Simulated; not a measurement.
LiHg:

```
CELL_PARAMETERS angstrom
3.28700 0.00000 0.00000
0.00000 3.28700 0.00000
0.00000 0.00000 3.28700
ATOMIC_POSITIONS crystal
Hg 0.50000 0.50000 0.50000
Li 0.00000 0.00000 0.00000
```

```yaml
Program: an electronic-structure code
Task: relaxation of cell and atoms
Functional: RPBE
Potentials_or_basis: built-in PAW
Cutoff: "420 eV (not typed: the program's choice for these potentials)"
k_mesh: 8 × 8 × 8
Occupations: fermi-dirac, width 0.05 eV
Spin: no spin polarisation
```

At the start: volume 17.76 Å³/atom.

**Question.** How do energy, volume and symmetry change on relaxing?

**Answer.** It ends after 5 steps and the volume is 20.05 Å³/atom (+12.9 %); space group Pm-3m (No. 221, to 0.05 Å).

The path:
```
step  energy change (eV)  largest force (eV/Å)  volume (Å³)
   1              0.0000                0.0000        35.51
   2             -0.0501                0.0000        41.04
   3             -0.0520                0.0000        40.25
   4             -0.0521                0.0000        40.09
   5             -0.0530                0.0000        40.09
```

Final structure:
```
Hg Li
1.0
     3.42255    0.00000    0.00000
     0.00000    3.42255    0.00000
     0.00000    0.00000    3.42255
Hg Li
1 1
Direct
  0.50000 0.50000 0.50000
  0.00000 0.00000 0.00000
```

Caveat: the plane-wave basis is chosen anew once the cell has moved, so the energies of steps on either side of that aren't comparable; the PAW data sets come from PBE, with cores solved anew for the run's functional, which leaves a small shift of forces and pressure.

The RPBE cell relaxation behind this (2 atoms in its input) took 3.1 s on 2 threads of Arm Neoverse V2, with a peak memory of 0.3 GiB. Launch command: `dft run input.yaml --threads 2 --pin off --max-ram 5632MiB --backend cpu --events-out ev --progress --plain --runs-dir out`. The host was shared, so the time is rough. The program was a development build.
